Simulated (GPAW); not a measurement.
Here is a GPAW 26.7.0 calculation.

File run.py:

```python
from ase import Atoms
from ase.filters import FrechetCellFilter
from ase.io import write
from ase.optimize import BFGS
from ase.units import GPa
from gpaw import GPAW, PW

atoms = Atoms(['Co', 'O'],
              cell=[[-1.50800044, 1.50800044, 2.10725036],
                    [1.50800044, -1.50800044, 2.10725036],
                    [1.50800044, 1.50800044, -2.10725036]],
              scaled_positions=[[0.0, 0.0, 0.0],
                                [0.5, 0.5, 0.0]],
              pbc=True)
atoms.set_initial_magnetic_moments([2.0, 0.0])

calc = GPAW(mode=PW(800),
            xc='PBE',
            kpts={'size': (9, 9, 9), 'gamma': True},
            occupations={'name': 'fermi-dirac', 'width': 0.05},
            nbands=17,
            convergence={'density': 1e-05, 'forces': 0.0001},
            maxiter=150,
            txt='gpaw.txt')
atoms.calc = calc
opt = BFGS(FrechetCellFilter(atoms, scalar_pressure=5 * GPa), trajectory='relax.traj', logfile='-')
done = opt.run(fmax=0.02, steps=60)
calc.write('gs.gpw')
write('result.traj', atoms)
print('Converged:', done)
print('Cell:', atoms.cell.cellpar().round(4))
print('Volume:', round(atoms.get_volume(), 4))
print(atoms.get_scaled_positions().round(5))
```

Potentials or basis: GPAW PAW data sets (gpaw-data 1.2.1), pw.

Launch:

```sh
$ OMP_NUM_THREADS=1 python run.py
```

Q: Estimate the site moments.

A: Co +2.44; O +0.21 μB.

Q: Predict the relaxed volume.

A: 9.33 Å³/atom.

Q: Predict the space group after relaxing (to 0.05 Å).

A: I4/mmm (No. 139).

Stress tensor (GPa, compression positive):
```
4.70 0.00 0.00
0.00 4.70 0.00
0.00 0.00 5.25
```

Caveat: each step starts from the last one's moments, so a moment once lost doesn't come back; the real-space grid changes only in steps as the cell moves; a cell with one magnetic atom can't hold antiferromagnetic order, which such compounds often take.

A run of the PBE cell relaxation behind this (2 atoms in its input) took 5.7 min of wall time on one thread of Arm Neoverse N1. The host was shared, so the time is rough.
